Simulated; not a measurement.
# Fe2C (Pnnm): electronic heat capacity from the density of states

Method: DFT r2SCAN, scalar-relativistic, plane waves, PAW.

Cutoff 500 eV; k points 8×8×12 on the computed 6-atom cell (Γ-centred); Gaussian smearing, width 0.10 eV; collinear spin from starting moments 2.13 2.13 2.13 2.13 -0.18 -0.18 μB.

Relaxed cell: Pnnm, a = 4.216 Å, b = 4.813 Å, c = 2.798 Å, α = 90.00°, β = 90.00°, γ = 90.00°, 6 atoms in the primitive cell. Whether it is the stable form of this composition wasn't checked.

The density of states at the Fermi level is 3.133 states/eV in the cell of 6 atoms (2 formula units; both spins, tetrahedra on a 12×12×18 mesh). The run ends with a moment of 7.67 μB a cell (largest on a site 1.94 μB), and the figure is for this state; a paramagnetic sample can have a quite different one. Another magnetic order, if the compound takes it, can change N(E_F) and the shape of the cell a good deal.

Problem. What Sommerfeld coefficient does this give?

Solution. Per formula unit N(E_F) = 1.566 states/eV. γ = (π²/3) k_B² N(E_F) N_A = 2.357 mJ/(mol K²) per state/eV, so γ = 3.7 mJ/(mol K²), a mole of formula units. This is the bare band result: a measured γ of the same phase and magnetic order is as a rule larger by a factor 1 + λ from phonons and spin fluctuations. N(E_F) at one energy is sensitive to the mesh where the density of states has sharp peaks.

The state reached may not be the lowest one. Only parallel moments were tried here.

Only this magnetic start was tried.

Cost: 1 run of about 2 core-minutes, on AMD EPYC 9R45 (Zen 5) (shared hosts).